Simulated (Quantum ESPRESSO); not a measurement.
# CuCl2 (I4/mmm) in Quantum ESPRESSO: single point with PBE

Aim: the single point of CuCl2 with PBE.

Program: Quantum ESPRESSO 7.5. These are calculated values, not measurements. Logs are shortened: lines on timing, memory, paths and dates and some standing lists are left out, and cuts for length are marked.

## (1) The crystal as given

Symmetry: I4/mmm, No. 139, tetragonal system. Conventional cell: a = 4.510 Å, b = 4.510 Å, c = 13.720 Å, α = 90.00°, β = 90.00°, γ = 90.00°. Cu (site symmetry 4/mmm) has 4 Cl at 2.25 Å as nearest neighbours. Cl (site symmetry mmm) has 2 Cu at 2.25 Å as nearest neighbours.

Measurements of this composition are mostly on another form, of space group No. 12.

## (2) Single point, PBE

Contents of run.py:

```python
import numpy as np
from ase.calculators.espresso import Espresso, EspressoProfile
from ase import Atoms

atoms = Atoms(['Cu', 'Cl', 'Cl'],
              cell=[[-2.254859, 2.254859, 6.859903], [2.254859, -2.254859, 6.859903], [2.254859, 2.254859, -6.859903]],
              scaled_positions=[[0.0, 0.0, 0.0], [0.0, 0.5, 0.5], [0.5, 0.0, 0.5]],
              pbc=True)

input_data = {
    'control': {'calculation': 'scf', 'prefix': 'pwscf', 'outdir': './tmp', 'tprnfor': True, 'tstress': True, 'disk_io': 'nowf'},
    'system': {'ecutwfc': 55.0, 'ecutrho': 440.0, 'nbnd': 19, 'occupations': 'smearing', 'smearing': 'fd', 'degauss': 0.00367493},
    'electrons': {'conv_thr': 6e-10, 'electron_maxstep': 120, 'mixing_beta': 0.5},
}
pseudopotentials = {'Cl': 'cl_pbe_v1.4.uspp.F.UPF', 'Cu': 'Cu.paw.z_11.ld1.psl.v1.0.0-low.upf'}
profile = EspressoProfile(command='mpirun -n 2 pw.x -nk 2', pseudo_dir='pseudo')
dft = Espresso(profile=profile, input_data=input_data, pseudopotentials=pseudopotentials, kpts=(8, 8, 8), koffset=(0, 0, 0))
atoms.calc = dft

print(f'energy {atoms.get_potential_energy():.8f} eV')
print('forces (eV/A)')
print(np.round(atoms.get_forces(), 6))
print('stress (eV/A^3, Voigt)')
print(np.round(atoms.get_stress(), 8))
print(f'Fermi level {dft.get_fermi_level():.4f} eV')
```

Potentials or basis: SSSP 1.3 efficiency PBE.

The run is started by

```bash
$ OMP_NUM_THREADS=1 python run.py
```

Log:

```text
energy -3806.17590252 eV
forces (eV/A)
[[ 0.  0.  0.]
 [-0. -0.  0.]
 [ 0.  0.  0.]]
stress (eV/A^3, Voigt)
[-0.0025332  -0.0025332   0.00040123  0.          0.         -0.        ]
Fermi level -2.1868 eV
```

espresso.pwi:

```text
&CONTROL
   calculation      = 'scf'
   tstress          = .true.
   tprnfor          = .true.
   outdir           = './tmp'
   prefix           = 'pwscf'
   disk_io          = 'nowf'
   pseudo_dir       = 'pseudo'
/
&SYSTEM
   nbnd             = 19
   ecutwfc          = 55.0
   ecutrho          = 440.0
   occupations      = 'smearing'
   degauss          = 0.00367493
   smearing         = 'fd'
   ntyp             = 2
   nat              = 3
   ibrav            = 0
/
&ELECTRONS
   electron_maxstep = 120
   conv_thr         = 6e-10
   mixing_beta      = 0.5
/
&IONS
/
&CELL
/
&FCP
/
&RISM
/
ATOMIC_SPECIES
Cu 63.546 Cu.paw.z_11.ld1.psl.v1.0.0-low.upf
Cl 35.45 cl_pbe_v1.4.uspp.F.UPF

K_POINTS automatic
8 8 8  0 0 0

CELL_PARAMETERS angstrom
-2.25485900000000 2.25485900000000 6.85990300000000
2.25485900000000 -2.25485900000000 6.85990300000000
2.25485900000000 2.25485900000000 -6.85990300000000

ATOMIC_POSITIONS angstrom
Cu 0.0000000000 0.0000000000 0.0000000000  
Cl 2.2548590000 0.0000000000 0.0000000000  
Cl 0.0000000000 2.2548590000 0.0000000000
```

espresso.pwo:

```text
This program is part of the open-source Quantum ESPRESSO suite
     for quantum simulation of materials; please cite
         "P. Giannozzi et al., J. Phys.:Condens. Matter 21 395502 (2009);
         "P. Giannozzi et al., J. Phys.:Condens. Matter 29 465901 (2017);
         "P. Giannozzi et al., J. Chem. Phys. 152 154105 (2020);
     in publications or presentations arising from this work. More details at

Warning: card &CELL ignored
Warning: card &FCP ignored
Warning: card &RISM ignored

     file Cu.paw.z_11.ld1.psl.v1.0.0-low.upf: wavefunction(s)  4S 3D renormalized
     Message from routine setup:
     using ibrav=0 with symmetry is DISCOURAGED, use correct ibrav instead

     K-points division:     npool     =       2
     Subspace diagonalization in iterative solution of the eigenvalue problem:
     a serial algorithm will be used

     G-vector sticks info
     --------------------
     sticks:   dense  smooth     PW     G-vecs:    dense   smooth      PW
     Sum        5479    2741    895               146903    51845    9719

     Using Slab Decomposition

     bravais-lattice index     =            0
     lattice parameter (alat)  =      14.2955  a.u.
     unit-cell volume          =     941.4849 (a.u.)^3
     number of atoms/cell      =            3
     number of atomic types    =            2
     number of electrons       =        25.00
     number of Kohn-Sham states=           19
     kinetic-energy cutoff     =      55.0000  Ry
     charge density cutoff     =     440.0000  Ry
     scf convergence threshold =      6.0E-10
     mixing beta               =       0.5000
     number of iterations used =            8  plain     mixing
     Exchange-correlation=  SLA  PW   PBX  PBC
                           (   1   4   3   4   0   0   0)

     celldm(1)=  14.295506  celldm(2)=   0.000000  celldm(3)=   0.000000
     celldm(4)=   0.000000  celldm(5)=   0.000000  celldm(6)=   0.000000

     crystal axes: (cart. coord. in units of alat)
               a(1) = (  -0.298070   0.298070   0.906812 )
               a(2) = (   0.298070  -0.298070   0.906812 )
               a(3) = (   0.298070   0.298070  -0.906812 )

     reciprocal axes: (cart. coord. in units 2 pi/alat)
               b(1) = (  0.000000  1.677457  0.551382 )
               b(2) = (  1.677457  0.000000  0.551382 )
               b(3) = (  1.677457  1.677457  0.000000 )

     PseudoPot. # 1 for Cu read from file:
     Cu.paw.z_11.ld1.psl.v1.0.0-low.upf
     Pseudo is Projector augmented-wave + core cor, Zval = 11.0
     Generated using &quot;atomic&quot; code by A. Dal Corso  v.6.3MaX
     Shape of augmentation charge: PSQ
     Using radial grid of 1199 points,  6 beta functions with:
                l(1) =   0
                l(2) =   0
                l(3) =   1
                l(4) =   1
                l(5) =   2
                l(6) =   2
     Q(r) pseudized with 0 coefficients

     PseudoPot. # 2 for Cl read from file:
     cl_pbe_v1.4.uspp.F.UPF
     Pseudo is Ultrasoft + core correction, Zval =  7.0
     Generated by new atomic code, or converted to UPF format
     Using radial grid of  909 points,  6 beta functions with:
                l(1) =   0
                l(2) =   0
                l(3) =   1
                l(4) =   1
                l(5) =   2
                l(6) =   2
     Q(r) pseudized with  8 coefficients,  rinner =    1.300   1.300   1.300
                                                       1.300   1.300

     atomic species   valence    mass     pseudopotential
     Cu               11.00    63.54600     Cu( 1.00)
     Cl                7.00    35.45000     Cl( 1.00)

     16 Sym. Ops., with inversion, found

   Cartesian axes

     site n.     atom                  positions (alat units)
         1        Cu     tau(   1) = (   0.0000000   0.0000000   0.0000000  )
         2        Cl     tau(   2) = (   0.2980703   0.0000000   0.0000000  )
         3        Cl     tau(   3) = (   0.0000000   0.2980703   0.0000000  )

     number of k points=    59  Fermi-Dirac smearing, width (Ry)=  0.0037
                       cart. coord. in units 2pi/alat
        k(    1) = (   0.0000000   0.0000000   0.0000000), wk =   0.0039062
        k(    2) = (   0.2096821   0.2096821   0.0000000), wk =   0.0156250
        k(    3) = (   0.4193641   0.4193641   0.0000000), wk =   0.0156250
        k(    4) = (   0.6290462   0.6290462   0.0000000), wk =   0.0156250
        k(    5) = (  -0.8387283  -0.8387283   0.0000000), wk =   0.0078125
        k(    6) = (   0.2096821   0.0000000   0.0689228), wk =   0.0312500
[... 51 lines left out ...]
        k(   58) = (  -1.4677745  -0.2096821   0.0000000), wk =   0.0156250
        k(   59) = (  -1.6774566  -1.6774566  -0.5513821), wk =   0.0039062

     Dense  grid:   146903 G-vectors     FFT dimensions: (  96,  96,  96)

     Smooth grid:    51845 G-vectors     FFT dimensions: (  72,  72,  72)

     Initial potential from superposition of free atoms

     starting charge      24.9998, renormalised to      25.0000

     negative rho (up, down):  3.007E-02 0.000E+00
     Starting wfcs are   17 randomized atomic wfcs +    2 random wfcs
     Checking if some PAW data can be deallocated...

     Self-consistent Calculation

     iteration #  1     ecut=    55.00 Ry     beta= 0.50
     Davidson diagonalization with overlap
     ethr =  1.00E-02,  avg # of iterations =  6.7

     Threshold (ethr) on eigenvalues was too large:
     Diagonalizing with lowered threshold

     Davidson diagonalization with overlap
     ethr =  9.91E-04,  avg # of iterations =  1.2

     negative rho (up, down):  3.037E-02 0.000E+00

     total energy              =    -279.63549343 Ry
     estimated scf accuracy    <       0.24450676 Ry

     iteration #  2     ecut=    55.00 Ry     beta= 0.50
     Davidson diagonalization with overlap
     ethr =  9.78E-04,  avg # of iterations =  2.3
[... 87 lines left out ...]
     iteration # 12     ecut=    55.00 Ry     beta= 0.50
     Davidson diagonalization with overlap
     ethr =  2.17E-11,  avg # of iterations =  3.2

     negative rho (up, down):  2.929E-02 0.000E+00

     End of self-consistent calculation

          k = 0.0000 0.0000 0.0000 (  6439 PWs)   bands (ev):

   -16.8158 -15.6823  -5.9892  -5.9892  -4.5202  -4.1464  -3.8060  -3.6996
    -3.6996  -3.4803  -3.1724  -2.8582  -2.8582   0.9842   3.5561   5.7322
     6.8051   7.9833   8.2476

          k = 0.2097 0.2097 0.0000 (  6454 PWs)   bands (ev):

   -16.7225 -15.7461  -6.3314  -6.0503  -4.5604  -4.4297  -3.9461  -3.6103
    -3.5314  -3.4483  -3.0278  -2.9703  -2.5326   1.6447   3.8246   5.3250
     7.2257   7.3255   8.1011
[... 97 lines left out ...]
          k =-0.8387-0.0000-0.2757 (  6484 PWs)   bands (ev):

   -16.2862 -16.1207  -7.1693  -5.5390  -4.9332  -4.6983  -3.8947  -3.8268
    -3.6943  -3.5305  -2.7288  -2.6109  -2.5193   4.2587   4.3343   5.8294
     5.8763   7.5926   7.7919

          k =-0.6290 0.2097-0.2757 (  6497 PWs)   bands (ev):

   -16.4106 -15.9800  -7.1360  -5.9233  -5.0737  -4.6684  -4.1525  -3.5101
    -3.3937  -3.3778  -2.7313  -2.5932  -2.2706   3.6955   4.2285   5.3474
     6.3810   7.3429   8.4440

          k =-0.4194 0.4194-0.2757 (  6487 PWs)   bands (ev):

   -16.4808 -15.8933  -7.0942  -6.2172  -5.1962  -4.6235  -4.3061  -3.3423
    -3.1349  -3.0867  -2.9866  -2.7126  -1.7564   3.1139   4.1198   5.1236
     6.6658   7.6554   7.9523

          k = 0.4194 0.4194 0.1378 (  6492 PWs)   bands (ev):

   -16.4808 -15.8933  -7.0941  -6.2172  -5.1963  -4.6207  -4.3069  -3.3427
    -3.1328  -3.0872  -2.9865  -2.7135  -1.7564   3.0560   4.2613   4.8149
     6.8162   7.9005   7.9020
[... 187 lines left out ...]
          k =-1.2581-0.4194 0.0000 (  6478 PWs)   bands (ev):

   -16.4807 -15.8933  -7.0943  -6.2172  -5.1961  -4.6276  -4.3050  -3.3418
    -3.1378  -3.0861  -2.9867  -2.7113  -1.7564   3.2060   3.9809   5.7270
     6.2236   7.4147   7.8046

          k =-0.0000 0.0000 0.4135 (  6518 PWs)   bands (ev):

   -16.8157 -15.6823  -5.9894  -5.9894  -4.5362  -4.1465  -3.8060  -3.6995
    -3.6995  -3.4779  -3.1700  -2.8582  -2.8582   1.0478   3.8076   5.2279
     7.2671   8.0254   8.2082

          k =-1.6775-0.2097-0.0689 (  6473 PWs)   bands (ev):

   -16.7683 -15.7163  -6.2189  -5.9463  -4.5602  -4.2508  -3.7669  -3.7464
    -3.6987  -3.4771  -3.0400  -2.8682  -2.8101   1.4310   3.9141   5.2957
     6.9431   7.7043   8.3367
[... 13 lines left out ...]
          k =-1.6775-1.6775-0.5514 (  6522 PWs)   bands (ev):

   -16.8157 -15.6824  -5.9894  -5.9894  -4.5389  -4.1465  -3.8060  -3.6995
    -3.6995  -3.4774  -3.1696  -2.8582  -2.8582   1.0585   3.8714   5.1220
     7.5081   7.7251   8.2514

     the Fermi energy is    -2.1868 ev

!    total energy              =    -279.74879347 Ry
     estimated scf accuracy    <          2.8E-10 Ry
     smearing contrib. (-TS)   =      -0.00127319 Ry
     internal energy E=F+TS    =    -279.74752028 Ry

     The total energy is F=E-TS. E is the sum of the following terms:
     one-electron contribution =    -196.17790242 Ry
     hartree contribution      =     112.94120542 Ry
     xc contribution           =     -63.40934088 Ry
     ewald contribution        =     -43.27723574 Ry
     one-center paw contrib.   =     -89.82424665 Ry

     convergence has been achieved in  12 iterations

     negative rho (up, down):  2.929E-02 0.000E+00

     Forces acting on atoms (cartesian axes, Ry/au):

     atom    1 type  1   force =     0.00000000    0.00000000    0.00000000
     atom    2 type  2   force =    -0.00000000   -0.00000000    0.00000000
     atom    3 type  2   force =     0.00000000    0.00000000    0.00000000

     Total force =     0.000000     Total SCF correction =     0.000000

     Computing stress (Cartesian axis) and pressure

     negative rho (up, down):  2.929E-02 0.000E+00
          total   stress  (Ry/bohr**3)                   (kbar)     P=        2.49
   0.00002759   0.00000000  -0.00000000            4.06        0.00       -0.00
  -0.00000000   0.00002759  -0.00000000           -0.00        4.06       -0.00
   0.00000000  -0.00000000  -0.00000437            0.00       -0.00       -0.64

=------------------------------------------------------------------------------=
   JOB DONE.
=------------------------------------------------------------------------------=
```

It took 3.9 min on 2 MPI ranks of Arm Neoverse V1, shared host; peak memory 0.84 GiB.

What came out:

- Free energy: -3806.1762 eV
- Pressure: 0.2 GPa
- Band gap on the k mesh: none (metal or under the smearing width)

Stress tensor (GPa, compression positive):
```
 0.41  0.00  0.00
 0.00  0.41  0.00
 0.00  0.00 -0.06
```

Caveat: an odd number of electrons without spin polarisation forces a metal; a magnetic or distorted state may lie lower; the run has no spin polarisation; semilocal functionals often make such compounds metallic where correlation or magnetic order opens a gap, which also shifts bond lengths. With open d or f shells a metallic result of PBE can be an artefact of self-interaction; +U or a hybrid may open a gap.

## (3) For comparison

An earlier run on the cell as given: functional PBE; potentials or basis SSSP 1.3 efficiency PBE; cutoff 748 eV; density cutoff 5987 eV; k mesh 8 × 8 × 8; occupations fermi-dirac, width 0.05 eV; no spin polarisation.

* Pressure: 0.2 GPa
* Band gap on the k mesh: none (metal or under the smearing width)
